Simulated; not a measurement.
Runs of the program on GaP. Symmetry: P6_3mc, No. 186, hexagonal system. Conventional cell: a = 3.842 Å, b = 3.842 Å, c = 6.333 Å, α = 90.00°, β = 90.00°, γ = 120.00°. Ga (site symmetry 3m) has 4 P at 2.36 to 2.37 Å as nearest neighbours. Around P (site symmetry 3m) lie 4 Ga at 2.36 to 2.37 Å. Measurements of this composition are mostly on another form, of space group No. 216.

| task | level | spin | cell | k mesh | smearing | points for each segment of the path | atoms under strain | gap on the mesh (eV) | pressure (GPa) | relaxed volume (Å³/atom) | largest force (eV/Å) |
| --- | --- | --- | --- | --- | --- | --- | --- | --- | --- | --- | --- |
| single point | PBE | off | as given | 8 × 8 × 4 | gaussian 0.03 eV | - | - | 1.37 | 2.5 | - | - |
| band structure | PBEsol | off | as given | 8 × 8 × 4 | fermi-dirac 0.05 eV | 14 | - | 1.27 | -0.6 | - | - |
| relaxation of cell and atoms | RPBE | off | relaxed | 8 × 8 × 4 | fermi-dirac 0.05 eV | - | - | 1.31 | 0.0 | 21.43 | - |
| relaxation of cell and atoms | LDA | off | relaxed | 8 × 8 × 4 | fermi-dirac 0.05 eV | - | - | (a) | 0.0 | 19.58 | - |
| band structure | RPBE | off | as given | 8 × 8 × 4 | fermi-dirac 0.05 eV | 14 | - | 1.46 | 4.6 | - | 0.01 |
| relaxation of cell and atoms | BLYP+D4 | off | relaxed | 8 × 8 × 4 | fermi-dirac 0.05 eV | - | - | 1.42 | 0.0 | (b) | - |
| single point | PBE | off | as given | 8 × 8 × 4 | gaussian 0.029 eV | - | - | 1.37 | 2.5 | - | - |
| band structure | LDA | SOC, no magnetisation | as given | 6 × 6 × 3 | fermi-dirac 0.05 eV | 14 | - | 1.16 | -2.8 | - | 0.01 |
| relaxation of cell and atoms | PBEsol | off | relaxed | 8 × 8 × 4 | fermi-dirac 0.05 eV | - | - | 1.29 | 0.0 | 20.10 | - |
| band structure | LDA | off | as given | 8 × 8 × 4 | fermi-dirac 0.05 eV | 14 | - | (c) | -2.8 | - | 0.01 |
| elastic constants | PBE | off | as given | 6 × 6 × 3 | fixed | - | relaxed | 1.37 | 2.5 | - | - |
| band structure | PBEsol | SOC, no magnetisation | as given | 6 × 6 × 3 | fermi-dirac 0.05 eV | 14 | - | (d) | -0.6 | - | - |

Alike in all rows: potentials or basis built-in PAW; cutoff (eV) 420.

Problem. Estimate the missing entries.

Solution. (a) 1.28; (b) 20.15; (c) 1.20; (d) 1.24.

Caveats: the PAW data sets come from PBE, with cores solved anew for the run's functional, which leaves a small shift of forces and pressure (some runs); the plane-wave basis is chosen anew once the cell has moved, so the energies of steps on either side of that aren't comparable (some runs); odd divisions of the mesh miss points on the zone boundary, where band edges often lie, so the gap on the mesh can be too wide (some runs).

A k mesh can miss the band edges, and rows without SOC leave out spin-orbit coupling on Ga.

Run times: 12 timed runs behind this (inputs of 4 atoms) needed 2.8 to 62 s of wall time each (median 15 s), on 2 threads of Intel Xeon at 2.7 GHz. Of these: PBE single point (2 runs), 2.8 to 3.2 s each; RPBE band structure, 11 s; LDA cell relaxation, 14 s; PBEsol cell relaxation, 15 s; PBEsol band structure with spin-orbit coupling, 55 s; PBE elastic-constant run, 62 s. Launch command: `dft run input.yaml --threads 2 --pin off --max-ram 5632MiB --backend cpu --events-out ev --progress --plain --runs-dir out`. The times give a sense of scale, and aren't a controlled comparison. The hosts were shared, and the program was a development build.
